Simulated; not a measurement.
## CsI: where the heat goes in a short trajectory

Method: DFT PBE, scalar-relativistic, plane waves, PAW. Cutoff 420 eV, Γ-centred 1×1×1 k-points, Fermi–Dirac smearing of 0.039 eV. The mesh is coarse. No spin polarisation.

16 atoms start on the lattice sites below (V = 769.5 Å³, 1.01 times the source cell's; static pressure 1.48 GPa, largest force component 0.00 eV/Å) with velocities drawn for 450 K; Nosé–Hoover thermostat aiming at the same temperature, fixed cell, 96 steps of 1.5 fs.

```
Cs I
1.0
     0.00000    0.00000    9.16374
     9.16374    0.00000    0.00000
     0.00000    9.16374    0.00000
Cs I
8 8
Direct
  0.00000 0.00000 0.00000
  0.50000 0.00000 0.00000
  0.00000 0.00000 0.50000
  0.50000 0.00000 0.50000
  0.00000 0.50000 0.00000
  0.50000 0.50000 0.00000
  0.00000 0.50000 0.50000
  0.50000 0.50000 0.50000
  0.25000 0.25000 0.25000
  0.75000 0.25000 0.25000
  0.25000 0.25000 0.75000
  0.75000 0.25000 0.75000
  0.25000 0.75000 0.25000
  0.75000 0.75000 0.25000
  0.25000 0.75000 0.75000
  0.75000 0.75000 0.75000
```

| t (fs) | T (K) | kinetic energy (meV/atom) | potential energy over the first frame (meV/atom) | P with the kinetic part (GPa) |
| --- | --- | --- | --- | --- |
| 0.0 | 450 | 54.5 | 0.0 | 1.61 |
| 9.0 | 447 | 54.2 | 0.4 | 1.61 |
| 18.0 | 438 | 53.1 | 1.5 | 1.63 |
| 27.0 | 423 | 51.2 | 3.3 | 1.64 |
| 36.0 | 402 | 48.7 | 5.9 | 1.67 |
| 45.0 | 377 | 45.7 | 9.1 | 1.70 |
| 54.0 | 348 | 42.1 | 13.0 | 1.73 |
| 63.0 | 316 | 38.2 | 17.3 | 1.77 |
| 72.0 | 282 | 34.2 | 21.9 | 1.82 |
| 81.0 | 249 | 30.2 | 26.7 | 1.87 |
| 90.0 | 218 | 26.4 | 31.4 | 1.91 |
| 99.0 | 191 | 23.1 | 35.7 | 1.96 |
| 108.0 | 170 | 20.6 | 39.5 | 2.00 |
| 117.0 | 156 | 18.9 | 42.5 | 2.04 |
| 126.0 | 152 | 18.4 | 44.5 | 2.08 |
| 135.0 | 158 | 19.1 | 45.4 | 2.10 |
| 144.0 | 173 | 21.0 | 45.1 | 2.12 |

T counts 3N − 3 degrees of freedom. Means over every step of the second half, not only the rows shown: T = 190 K, kinetic energy 23.1 meV/atom, potential energy 37.4 meV/atom, P = 1.99 GPa.

**Question.** Does the potential energy follow equipartition for harmonic vibrations?

**Answer.** In a harmonic crystal each vibration holds as much potential as kinetic energy on average, here 23.1 meV/atom. The run has 37.4, a ratio of 1.62. All modes start in phase at zero potential energy, and slow ones that pass their first turning point in this window can alone give an excess; anharmonic motion or disorder setting in would add to it. So short a run gives a rough mean. T is still well under the temperature that the thermostat aims for.

**Question.** Split the rise of pressure into the kinetic part and the rest. Can a thermal Grüneisen parameter be estimated?

**Answer.** The program counts the kinetic part as N k_B T/V = 0.05 GPa. The pressure lies 0.51 GPa over the static one in all, so the forces add 0.45 GPa. The potential energy lies far over its harmonic share. So short a run, begun with all modes in phase, can do that alone, and strong anharmonicity or disorder would add to it; no γ is drawn.

Wall times with 16 atoms in the input: PBE single point, 1.4 s; PBE dynamics run, 66 s. They ran on 4 threads (processor not recorded). Launch command: `dft run input.yaml --threads 4 --pin off --max-ram 5120MiB --backend cpu --events-out ev --progress --plain --runs-dir out`. The times give a sense of scale, and aren't a controlled comparison. The program was a development build.
